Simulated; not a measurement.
## HCl on several surfaces: where does it stick?

Plane-wave DFT, PBE+D3(BJ), scalar-relativistic PAW potentials, cutoff 420 eV, no spin-orbit coupling; no spin polarisation. One HCl on the relaxed slab of each surface, relaxed from 2 starts; the lowest end is kept. E_ads counts from the clean slab and the free molecule, negative is bound, no zero-point or thermal terms.

```tsv
surface	area per molecule (Å²)	slab thickness (Å)
Cu (Fm-3m)(100), top plane Cu	25	5.3
Mo (Im-3m)(110), top plane Mo	28	4.4
Si₃N₄ (P6_3/m)(100), top plane Si closed with OH	44	5.4
AlN (P6_3mc)(100), top plane AlN	31	6.3
HfO₂ (P2_1/c)(001), top plane O	27	9.7
```

Order the surfaces by binding, and say what becomes of the molecule.

```csv
surface,E_ads (eV),ends as,lowest atom over the slab (Å)
"AlN (P6_3mc)(100), top plane AlN",-3.51,Cl + H,0.89
"Mo (Im-3m)(110), top plane Mo",-3.00,Cl + H,1.01
"HfO₂ (P2_1/c)(001), top plane O",-2.17,Cl + H,0.37
"Si₃N₄ (P6_3/m)(100), top plane Si closed with OH",-0.57,one piece,0.08
"Cu (Fm-3m)(100), top plane Cu",-0.39,one piece,1.76
```

What does that mean for selective growth or etching at 600 K?

Where it stays in one piece the residence time is τ = 10⁻¹³ s × exp(−E_ads/k_BT): Si₃N₄ (P6_3/m)(100), top plane Si closed with OH 10^-8 s, Cu (Fm-3m)(100), top plane Cu 10^-10 s. Where it came apart without a barrier in the relaxation, the energy is that of a reaction, and the way back is recombination. The spread of 3.12 eV between the strongest and the weakest surface is 60 k_BT, which favours AlN (P6_3mc)(100), top plane AlN. Selectivity in a process also hangs on barriers, coverage, defects and the groups that really cover the surface; few starts were tried, so lower ends can exist.

Spin-orbit coupling, left out, matters for the members with heavy elements. The ideal cut has dangling bonds and almost no gap in HfO₂ (P2_1/c)(001), top plane O; real faces reconstruct or are closed and bind more weakly. Slabs are thin, meshes coarse (errors of a tenth or two of an eV), and their faces ideal or simply closed, not reconstructed as in a reactor.

Cost: about 340 core-minutes for the runs cited, on Arm Neoverse V2, Intel Xeon Platinum 8259CL (Skylake/Cascade Lake), Intel Xeon 6975P-C (Granite Rapids) and other processors (shared hosts).